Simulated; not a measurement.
Cu3Pd: single point with PBE

Crystal: Cu3Pd.

```
Pd Cu
1.0
     3.69000    0.00000    0.00000
     0.00000    3.69000    0.00000
     0.00000    0.00000    3.69000
Pd Cu
1 3
Cartesian
  0.0000 0.0000 0.0000
  1.8450 1.8450 0.0000
  1.8450 0.0000 1.8450
  0.0000 1.8450 1.8450
```

```json
{"Program": "unnamed code", "Task": "single point", "Functional": "PBE", "Potentials or basis": "built-in PAW", "Cutoff": "420 eV (not typed: the program's choice for these potentials)", "k mesh": "7 × 7 × 7", "Occupations": "fermi-dirac, width 0.05 eV", "Spin": "no spin polarisation"}
```

* Pressure: 4.0 GPa
* Band gap on the k mesh: none (metal or under the smearing width)

Levels at points of the mesh, in eV from the Fermi level:
| k point | band 33 | band 34 | band 35 | band 36 | band 37 | band 38 | band 39 | band 40 | band 41 | band 42 |
| --- | --- | --- | --- | --- | --- | --- | --- | --- | --- | --- |
| (0.00, 0.00, 0.00) | -0.85 | -0.85 | -0.42 | -0.42 | -0.42 | 2.05 | 2.05 | 2.05 | 8.26 | 8.28 |

Wall time 1.6 s on 2 threads of Arm Neoverse V2, with other jobs on the host, peak memory 0.34 GiB.
